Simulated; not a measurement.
Ga2Cu:

```
Ga Cu
1.0
     2.83000    0.00000    0.00000
     0.00000    2.83000    0.00000
     0.00000    0.00000    5.83900
Ga Cu
2 1
Cartesian
  1.4150 1.4150 4.1165
  1.4150 1.4150 1.7225
  0.0000 0.0000 0.0000
```

- Program: an electronic-structure code
- Task: single point
- Functional: PBE
- Potentials or basis: built-in PAW
- Cutoff: 420 eV (not typed: the program's choice for these potentials)
- k mesh: 9 × 9 × 5
- Occupations: fermi-dirac, width 0.05 eV
- Spin: no spin polarisation

On this cell: pressure 1.3 GPa; largest force 0.938 eV/Å; band gap on the k mesh none (metal or under the smearing width).

The same run follows on a disturbed copy (atoms moved at random, drawn with an rms of 0.05 Å):

```xyz
3
Lattice="2.8300 0.0000 0.0000 0.0000 2.8300 0.0000 0.0000 0.0000 5.8390" Properties=species:S:1:pos:R:3 pbc="T T T"
Ga    1.4222    1.4006    4.1304
Ga    1.4591    1.4277    1.7245
Cu   -0.0434   -0.0302   -0.0226
```

Q: What changes?

A: The energy (extrapolated to zero smearing) moves by -0.4 meV/atom; pressure 1.4 GPa; largest force 0.882 eV/Å; band gap on the k mesh none (metal or under the smearing width).

Forces on the atoms (eV/Å):
```
Ga  -0.090 -0.036  0.745
Ga  -0.082 -0.037 -0.878
Cu   0.173  0.073  0.133
```

Stress tensor (GPa, compression positive):
```
 0.65  0.07 -0.14
 0.07  0.70 -0.15
-0.14 -0.15  2.87
```

Of two timed runs behind this (PBE single point; inputs of 3 atoms), the shorter needed 2.5 s of wall time and the longer 12 s, on 2 threads of Arm Neoverse V1. Launch command: `dft run input.yaml --threads 2 --pin off --max-ram 5120MiB --backend cpu --events-out ev --progress --plain --runs-dir out`. The hosts were shared, so the times are rough. The program was a development build.
